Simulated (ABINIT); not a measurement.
Runs of ABINIT 10.8.3 (patched build) on TePd. The structure is hexagonal, space group P6_3/mmc (No. 194). Conventional cell: a = 4.152 Å, b = 4.152 Å, c = 5.672 Å, α = 90.00°, β = 90.00°, γ = 120.00°. Te (site symmetry -6m2) has 6 Pd at 2.79 Å as nearest neighbours. Around Pd (site symmetry -3m) lie 6 Te at 2.79 Å and 2 Pd at 2.84 Å. 

| task | level | potentials or basis | cell | cutoff (eV) | cell freedom (optcell) | optimiser (ionmov) | cutoff smearing ecutsm (Ha) | force stop (Ha/bohr) | fine-grid cutoff | gap on the mesh (eV) | pressure (GPa) |
| --- | --- | --- | --- | --- | --- | --- | --- | --- | --- | --- | --- |
| single point | PBEsol | PseudoDojo NC SR PBEsol v0.4.1 standard | as given | 1007 | - | - | - | - | - | none | (a) |
| relaxation of cell and atoms | PBEsol | JTH PAW PBE v2.0 | relaxed | 599 | 2 | 2 | 0.5 | 2e-05 | 1197.3 eV | none | 0.0 |
| single point | PBE | PseudoDojo NC SR PBE v0.4 stringent | as given | 1279 | - | - | - | - | - | none | 3.7 |
| single point | LDA | PseudoDojo NC SR LDA v0.4.1 standard | as given | 952 | - | - | - | - | - | none | - |

Alike in all rows: no spin polarisation; k mesh 5 × 5 × 4; smearing fermi-dirac 0.05 eV.

Task: Fill in the values left out.

Result: (a) -1.0.

Caveats: the PAW data sets were made with another functional, which shifts forces and pressure a little (some runs).

A k mesh can miss the band edges, and the runs leave out spin-orbit coupling on Pd, Te.

A gap of «none» marks a metal or a gap under the smearing width.

The runs don't all hold the same shells in valence.

Wall times with 4 atoms in the input: LDA single point, 40 s on 4 MPI ranks; PBEsol single point, 2.1 min on one thread; PBEsol cell relaxation, 6.2 min on one thread; PBE single point, 6.3 min on one thread. They ran on Arm Neoverse V1 or Arm Neoverse V2. Launch command of the longest: `abinit run.abi > log 2>&1`. This isn't a like-for-like benchmark. The hosts were shared, so the times are rough.
